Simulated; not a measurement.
From band curvature to drive current

Plane-wave DFT, PBE, scalar-relativistic PAW potentials, cutoff 420 eV, no spin-orbit coupling; no spin polarisation. Relaxed crystals whose conduction band edge is a single valley at Γ; masses by central differences along the Cartesian axes of the standard setting.

| crystal | gap (eV) | gap kind | m_x | m_y | m_z (mₑ) |
| --- | --- | --- | --- | --- | --- |
| Ga₂Se₃ (Cc) | 1.04 | direct | 0.16 | 0.162 | 0.124 |
| InP (F-43m) | 0.44 | direct | 0.039 | 0.039 | 0.039 |
| AlN (P6_3mc) | 4.03 | direct | 0.296 | 0.296 | 0.282 |
| MgO (Fm-3m) | 4.46 | direct | 0.337 | 0.337 | 0.337 |
| ZnSnO₃ (R3c) | 1.10 | direct | 0.178 | 0.178 | 0.17 |
| TiO₂ (P4_2/mnm) | 1.86 | direct | 1.16 | 1.16 | 0.577 |

**Question.** Take a film 3 nm thick, normal along z, current along x, at 300 K. Work out the injection velocity, the density-of-states capacitance and the confinement shift.

**Answer.** For a non-degenerate gas v_T = √(2k_BT/πm_x) = 5.38×10⁶ cm/s ÷ √(m_x/mₑ); one valley with both spins has C_Q = e²√(m_x m_y)/πħ² = 66.9 μF/cm² × √(m_x m_y)/mₑ; hard walls lift the first subband by ħ²π²/(2m_z t²) = 376 meV nm² ÷ (t² m_z/mₑ).
| crystal | v_T (10⁷ cm/s) | C_Q (μF/cm²) | shift (meV) |
| --- | --- | --- | --- |
| Ga₂Se₃ (Cc) | 1.34 | 10.8 | 337 |
| InP (F-43m) | 2.72 | 2.6 | 1071 |
| AlN (P6_3mc) | 0.99 | 19.8 | 148 |
| MgO (Fm-3m) | 0.93 | 22.5 | 124 |
| ZnSnO₃ (R3c) | 1.28 | 11.9 | 246 |
| TiO₂ (P4_2/mnm) | 0.50 | 77.6 | 72 |

**Question.** With a gate oxide of 1 nm equivalent thickness (3.45 μF/cm²), which gives the most current per gate overdrive in the ballistic limit?

**Answer.** The gate capacitance is the series value C_G = 1/(1/C_ox + 1/C_Q), and the current goes as C_G v_T: InP (F-43m) 1.00, Ga₂Se₃ (Cc) 0.87, ZnSnO₃ (R3c) 0.84, AlN (P6_3mc) 0.72, MgO (Fm-3m) 0.69, TiO₂ (P4_2/mnm) 0.41 (relative). For an isotropic mass C_G v_T peaks where C_Q = C_ox, at about 0.05 mₑ. The lightest mass wins here, since its C_Q of 2.6 μF/cm² costs less than its speed gains. C_Q is the degenerate value and v_T the non-degenerate one; at high drain bias only forward-going states fill, which halves C_Q, while degeneracy raises the velocity, so values within about 10 % of each other aren't ranked. Scattering and the charge centroid are left out, and so are side valleys, which confinement lifts less and can make the lowest. Members with gaps over 3 eV here are hard to dope and contact. In oxides whose conduction band is of d states, electrons tend to self-trap as polarons, and the band mass says little. Where the shift is over a third of the gap (InP (F-43m)) the band isn't parabolic that far up, so the true shift is smaller and the mass larger. Semilocal functionals give gaps too small and so, as a rule, masses too light.

Cost: about 21 core-minutes for the runs cited, on Intel Xeon Platinum 8488C (Sapphire Rapids), Arm Neoverse V1, Arm Neoverse V2 and other processors (shared hosts).